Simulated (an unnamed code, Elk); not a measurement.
## LuTe by two all-electron programs

```xyz
2
Lattice="0.0000 3.0069 3.0069 3.0069 0.0000 3.0069 3.0069 3.0069 0.0000" Properties=species:S:1:pos:R:3 pbc="T T T"
Lu    0.0000    0.0000    0.0000
Te    3.0069    3.0069    3.0069
```

Atoms are numbered in the order listed.

Conventional cell: a = 6.014 Å, b = 6.014 Å, c = 6.014 Å, α = 90.00°, β = 90.00°, γ = 90.00°. Lu (atom 1) is surrounded by 6 Te at 3.01 Å. Around Te (atom 2) lie 6 Lu at 3.01 Å.

Structure from Materials Project entry mp-1254 (possibly hypothetical), not relaxed further.

No spin–orbit coupling, which matters for the heavy atoms here.

All numbers are computed: DFT, PBE, all-electron LAPW, scalar-relativistic (unnamed code); DFT, PBE, all-electron APW+lo, Dirac cores, scalar-relativistic bands (Elk 11.2.3 with local patches).

For LAPW: a Γ-centred 12×12×12 k mesh, Fermi–Dirac smearing of 0.08 eV, basis error target 1 meV/atom, no spin polarisation. Elk uses a Γ-centred 10×10×10 k mesh, Fermi–Dirac smearing of 0.0544 eV, R·Kmax = 8 on the mean sphere radius, lmax = 10.

Levels are in eV from the Fermi level of each run, named by the unnamed code's filling and matched by band index.

Problem. Give the gap or its absence and band levels at some symmetry points as each program finds them.

Solution. Gap: none: with an odd electron count and no spin polarisation the bands can't all be full, a metal in this set-up (spin order or a larger cell could open a gap).
| quantity | unnamed code | Elk | difference |
| --- | --- | --- | --- |
| third level below zero at U (0.625, 0.250, 0.625) | -5.396 | -5.397 | -0.001 |
| highest filled level at U (0.625, 0.250, 0.625) | -0.671 | -0.675 | -0.004 |
| lowest empty level at U (0.625, 0.250, 0.625) | 1.579 | 1.575 | -0.004 |
| third empty level at U (0.625, 0.250, 0.625) | 2.637 | 2.646 | +0.009 |
| third level below zero at L (0.500, 0.500, 0.500) | -6.351 | -6.341 | +0.010 |
| highest filled level at L (0.500, 0.500, 0.500) | -4.338 | -4.340 | -0.002 |
| lowest empty level at L (0.500, 0.500, 0.500) | 1.416 | 1.417 | +0.001 |
| third empty level at L (0.500, 0.500, 0.500) | 2.029 | 2.044 | +0.015 |
| third level below zero at Γ (0.000, 0.000, 0.000) | -0.240 | -0.244 | -0.004 |
| lowest empty level at Γ (0.000, 0.000, 0.000) | 0.452 | 0.456 | +0.004 |

Problem. How closely do the listed levels (all under 8 eV) agree, and where least?

Solution. On average within 5 meV; the largest difference is 15 meV, for the third empty level at L (0.500, 0.500, 0.500). Mesh, smearing or basis can differ between the runs, so the differences give a measure of numerical error and don't rank the programs.

Wall time of the runs with 2 atoms in the input: unnamed code, 28 s on one thread of Arm Neoverse V2. Some hosts were shared, so the times are rough. The unnamed code was a development build.
